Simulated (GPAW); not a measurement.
Set up this calculation in GPAW 26.7.0, as an ASE script.

```yaml
Task: single point
Functional: PBE
Potentials_or_basis: GPAW PAW data sets (gpaw-data 1.2.1)
Cutoff: 600 eV
Basis: pw
k_mesh: 7 × 7 × 7
Occupations: fermi-dirac, width 0.05 eV
Spin: collinear spin, ferromagnetic start
Starting_moments: "[0.0, 0.0, 0.0, 4.0] μB"
Maxiter: 150
```

The system is MnPt3.

```
CELL_PARAMETERS angstrom
3.90000 0.00000 0.00000
0.00000 3.90000 0.00000
0.00000 0.00000 3.90000
ATOMIC_POSITIONS crystal
Pt 0.50000 0.50000 0.00000
Pt 0.50000 0.00000 0.50000
Pt 0.00000 0.50000 0.50000
Mn 0.00000 0.00000 0.00000
```

These files were run (other wordings do the same):

run.py

```python
from ase import Atoms
from ase.dft.bandgap import bandgap
from ase.io import write
from ase.units import GPa
from gpaw import GPAW, PW

atoms = Atoms(['Pt', 'Pt', 'Pt', 'Mn'],
              cell=[[3.9, 0.0, 0.0],
                    [0.0, 3.9, 0.0],
                    [0.0, 0.0, 3.9]],
              scaled_positions=[[0.5, 0.5, 0.0],
                                [0.5, 0.0, 0.5],
                                [0.0, 0.5, 0.5],
                                [0.0, 0.0, 0.0]],
              pbc=True)
atoms.set_initial_magnetic_moments([0.0, 0.0, 0.0, 4.0])

calc = GPAW(mode=PW(600),
            xc='PBE',
            kpts={'size': (7, 7, 7), 'gamma': True},
            occupations={'name': 'fermi-dirac', 'width': 0.05},
            nbands=54,
            convergence={'density': 1e-05, 'energy': 1e-05},
            maxiter=150,
            txt='gpaw.txt')
atoms.calc = calc
energy = atoms.get_potential_energy()
forces = atoms.get_forces()
stress = atoms.get_stress()
calc.write('gs.gpw')
write('result.traj', atoms)
print(f'Energy: {energy:.6f} eV')
print('Forces (eV/A):')
print(forces.round(4))
print('Stress (GPa):', (stress / GPa).round(3))
print('Moments:', calc.get_magnetic_moments().round(3))
print('Fermi level:', round(calc.get_fermi_level(), 4), 'eV')
print(f'Gap: {bandgap(calc)[0]:.4f} eV, direct: {bandgap(calc, direct=True)[0]:.4f} eV')
```

Potentials or basis: GPAW PAW data sets (gpaw-data 1.2.1), pw.

Command:

```sh
$ OMP_NUM_THREADS=1 python run.py
```

It gave:

```json
{
 "Pressure": "4.8 GPa",
 "Band gap on the k mesh": "none (metal or under the smearing width)",
 "Net moment": "4.21 μB per cell",
 "Site moments": "Pt +0.15; Mn +3.65 μB"
}
```

Run time: 120 s on 1 thread of Arm Neoverse V2, on a shared host, peak memory 0.25 GiB.
